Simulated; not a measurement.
# ThP: what the functional changes, part 2 of 2

Aim: hold the geometry of ThP and change the functional (LDA, PBEsol, r²SCAN), with LAPW and PAW, to see how pressure and electronic structure move. Some runs scale the volume too.

Several functionals; a database cell (COD). Earlier steps stand in the parts before.

**11. r²SCAN, PAW**

input.yaml reads:

```yaml
crystal:
  lattice:
    - [0.0, 2.9135, 2.9135]
    - [2.9135, 0.0, 2.9135]
    - [2.9135, 2.9135, 0.0]
  atoms:
    - { symbol: Th, position: [0.0, 0.0, 0.0] }
    - { symbol: P, position: [0.5, 0.5, 0.5] }
kpoints:
  mp_grid: { grid: [11, 11, 11] }
  band_path:
    path:
      - [0.0, 0.0, 0.0]
      - [0.5, 0.0, 0.5]
      - [0.625, 0.25, 0.625]
      - [0.375, 0.375, 0.75]
      - [0.0, 0.0, 0.0]
      - [0.5, 0.5, 0.5]
      - [0.5, 0.25, 0.75]
      - [0.5, 0.0, 0.5]
    npoints: 5
scf:
  occupations: { method: fermi_dirac, width: 0.08 }
hamiltonian:
  xc: r2scan
  pseudopotentials: { kind: paw }
output:
  forces: true
  stress: true
  eigenvalues: true
  efg: { contact_densities: true }
```

The program printed (excerpt; [...] marks lines left out):

```text
Th: output.efg is read without spin–orbit coupling, which moves field gradients at and beside such atoms by some per cent and up to a factor of two; PAW files take it under magnetization.noncollinear and magnetization.spin_orbit
[...]
Pseudopotentials: kind: paw
Pseudopotential: Th, paw, valence charge 12, recommended cutoff 500 eV (meta_gga)
Pseudopotential: P, paw, valence charge 5, recommended cutoff 500 eV (meta_gga)
Functional definition: r2SCAN
[...]
Crystal: 2 atoms, lattice volume = 49.462 Å³
Basis set: ecut = 500 eV, 1243 PW (Γ), exchange–correlation on 128×128×128 points (64 copies of the dense FFT grid, shifted against one another)
Bands: 13, of which v1, the nominal top of the filled ones, is band 9 counted from 1 (8 counted from 0)
Symmetry: 48 space group operations
Space group: Fm-3m (ITA 225), of the structure as read, at distance tolerance 3.7e-5 Å
k-points: 56 of 1331
[...]
--- Forces (eV/Å), atoms counted from 1 ---
  atom   1  Th    -0.00000000     0.00000000     0.00000000
  atom   2  P      0.00000000    -0.00000000     0.00000000
[...]
--- Stress (GPa, compression-positive) ---
        2.637247       0.000000       0.000000
        0.000000       2.637247       0.000000
       -0.000000      -0.000000       2.637247
  P = ⅓ Tr σ = 2.6372 GPa (26.372 kbar)
--- PAW observables at the nuclei: V_zz in 10²¹ V/m², potentials from the cell's mean, atoms counted from 1 ---
  atom   1  Th V_zz =    +0.000000   η = 0.0000   by run symmetry: forbidden
            electrostatic potential = -20417.742276 V   contact ρ = 31061863.008371 e/Å³
  atom   2  P  V_zz =    +0.000000   η = 0.0000   by run symmetry: forbidden
            electrostatic potential = -1503.129368 V   contact ρ = 15993.510765 e/Å³
--- Band table (eV; the first three rows and the last of 56) ---
  k-point 0: bands = ["-27.3990", "-4.7039", "-4.7039", "-4.7039", "1.6263", "11.4302", "11.4302", "11.4302", "13.5769", "13.5769", "13.5769", "14.6560", "14.6560"]
[...]
```

It took 20 s on 1 thread, shared host.

This run gives: pressure 2.64 GPa; no gap.

**12. r²SCAN, LAPW, volume × 0.96**

input.yaml reads:

```yaml
crystal:
  lattice:
    - [0.0, 2.8741235514, 2.8741235514]
    - [2.8741235514, 0.0, 2.8741235514]
    - [2.8741235514, 2.8741235514, 0.0]
  atoms:
    - { symbol: Th, position: [0.0, 0.0, 0.0] }
    - { symbol: P, position: [0.5, 0.5, 0.5] }
kpoints:
  mp_grid: { grid: [11, 11, 11] }
scf:
  occupations: { method: fermi_dirac, width: 0.08 }
hamiltonian:
  xc: r2scan
  pseudopotentials: { kind: all_electron, lapw: { basis_error: 0.00025 } }
output:
  forces: true
  stress: true
  eigenvalues: true
```

The program printed (excerpt; [...] marks lines left out):

```text
LAPW: plane waves up to 7.223 Å⁻¹, error target 2.5e-4 eV per atom; small_component_spin mean_spin; P in spheres of 1.284 Å, 13 of its electrons in bands, Dirac shells []; Th in spheres of 1.590 Å, 30 of its electrons in bands, Dirac shells []
[...]
[... 4 set-up lines as earlier in the session ...]
[...]
Crystal: 2 atoms, lattice volume = 47.484 Å³
Basis set: ecut = 198.74716346984945 eV, 307 PW (Γ), exchange–correlation at level 3
Bands: 26, of which v1, the nominal top of the filled ones, is band 22 counted from 1 (21 counted from 0)
[... 1 set-up line as earlier in the session ...]
Space group: Fm-3m (ITA 225), of the structure as read, at distance tolerance 3.6e-5 Å
k-points: 56 of 1331
[...]
the basis was enlarged: its passes take 6.8 MiB over the memory plan, 1 of 1 planned eigensolver slots
[...]
SCF iter   2: F=-728706.232488 eV  HF=-728706.232485 eV  |F-HF|=3.54e-6  |Δ(HF+E_count)|=   9.06e-6  Δρ=3.36e-5  dr2=6.94e-8  dr2_τ=4.33e-8  ethr=4.61e-10  ⟨swp⟩=3.0  Hψ=4936  notcnv=0
[...]
the run goes on from the SCF that solved its state again
SCF converged after 12 iterations
Free energy (F): -728706.232488 eV
[...]
E sigma→0 (E₀):  -728706.220851 eV
Entropy (-TS):   -0.023274 eV (-11.637 meV/atom)
Fermi energy:    18.017101 eV
[...]
--- Forces (eV/Å), atoms counted from 1 ---
  atom   1  Th    -0.00000000     0.00000000    -0.00000000
  atom   2  P      0.00000000    -0.00000000     0.00000000
[...]
--- Stress (GPa, compression-positive) ---
        8.301744      -0.000000       0.000000
       -0.000000       8.301744      -0.000000
        0.000000      -0.000000       8.301744
  P = ⅓ Tr σ = 8.3017 GPa (83.017 kbar)
--- Band table (eV; the first three rows and the last of 56) ---
[... band rows left out ...]
[...]
```

Run time: 61 s. Hardware: 1 thread, shared host.

Read from it: pressure 8.30 GPa; no gap.

**13. r²SCAN, PAW, volume × 0.96**

input.yaml: that of step 12 with these lines changed.

```diff
@@ -14,3 +14,3 @@
   xc: r2scan
-  pseudopotentials: { kind: all_electron, lapw: { basis_error: 0.00025 } }
+  pseudopotentials: { kind: paw }
 output:
@@ -19 +19,2 @@
   eigenvalues: true
+  efg: { contact_densities: true }
```

The program printed (excerpt; [...] marks lines left out):

```text
Th: output.efg is read without spin–orbit coupling, which moves field gradients at and beside such atoms by some per cent and up to a factor of two; PAW files take it under magnetization.noncollinear and magnetization.spin_orbit
[...]
[... 4 set-up lines as earlier in the session ...]
[...]
Crystal: 2 atoms, lattice volume = 47.484 Å³
Basis set: ecut = 500 eV, 1243 PW (Γ), exchange–correlation on 120×120×120 points (64 copies of the dense FFT grid, shifted against one another)
Bands: 13, of which v1, the nominal top of the filled ones, is band 9 counted from 1 (8 counted from 0)
[... 2 set-up lines as earlier in the session ...]
k-points: 56 of 1331
[...]
--- Forces (eV/Å), atoms counted from 1 ---
  atom   1  Th    -0.00000000     0.00000000    -0.00000000
  atom   2  P      0.00000000    -0.00000000     0.00000000
[...]
--- Stress (GPa, compression-positive) ---
        8.263910      -0.000000      -0.000000
       -0.000000       8.263910       0.000000
       -0.000000      -0.000000       8.263910
  P = ⅓ Tr σ = 8.2639 GPa (82.639 kbar)
--- PAW observables at the nuclei: V_zz in 10²¹ V/m², potentials from the cell's mean, atoms counted from 1 ---
  atom   1  Th V_zz =    -0.000000   η = 0.0000   by run symmetry: forbidden
            electrostatic potential = -20418.794227 V   contact ρ = 31061875.584680 e/Å³
  atom   2  P  V_zz =    +0.000000   η = 0.0000   by run symmetry: forbidden
            electrostatic potential = -1504.048602 V   contact ρ = 15993.542283 e/Å³
--- Band table (eV; the first three rows and the last of 56) ---
  k-point 0: bands = ["-26.6251", "-3.9359", "-3.9359", "-3.9359", "2.1224", "12.0150", "12.0150", "12.0150", "14.1506", "14.1506", "14.1506", "15.2946", "15.2946"]
[...]
```

Run time: 15 s. Hardware: 1 thread, shared host.

Result: pressure 8.26 GPa; no gap.

**14. Functionals side by side**

```
                        run  pressure (GPa)  SCF cycles, all passes
                  LDA, LAPW           -3.07                      10
                   LDA, PAW           -3.13                       6
   LDA, LAPW, volume × 1.04           -7.09                       9
    LDA, PAW, volume × 1.04           -7.14                       6
               PBEsol, LAPW           -1.47                      10
                PBEsol, PAW           -1.52                       6
PBEsol, LAPW, volume × 1.04           -5.59                      10
 PBEsol, PAW, volume × 1.04           -5.63                       6
               r²SCAN, LAPW            2.67                      12
                r²SCAN, PAW            2.64                       7
r²SCAN, LAPW, volume × 0.96            8.30                      12
 r²SCAN, PAW, volume × 0.96            8.26                       7
```

**15. Summary of results**

This closing draws on all 2 parts.

| quantity | value |
| --- | --- |
| pressure, LDA (LAPW) | -3.07 GPa |
| pressure, PBEsol (LAPW) | -1.47 GPa |
| pressure, r²SCAN (LAPW) | 2.67 GPa |
| pressure, LDA, LAPW, volume × 1.04 | -7.09 GPa |
| pressure, PBEsol, LAPW, volume × 1.04 | -5.59 GPa |
| pressure, r²SCAN, LAPW, volume × 0.96 | 8.30 GPa |

LAPW pressures run LDA (-3.1 GPa) < PBEsol (-1.5 GPa) < r²SCAN (2.7 GPa); a lower pressure means a smaller equilibrium volume. A straight line through the two PBEsol volumes puts zero pressure near 24.38 Å³/atom. A straight line through the two r²SCAN volumes puts zero pressure near 25.20 Å³/atom. Over the pairs set side by side here (LDA, LDA, PBEsol, PBEsol, r²SCAN, r²SCAN), PAW stays within 0.06 GPa of LAPW. Spin-orbit coupling is left out, though the cell holds Th; in elements this heavy it can shift bands and gaps by tenths of an eV.
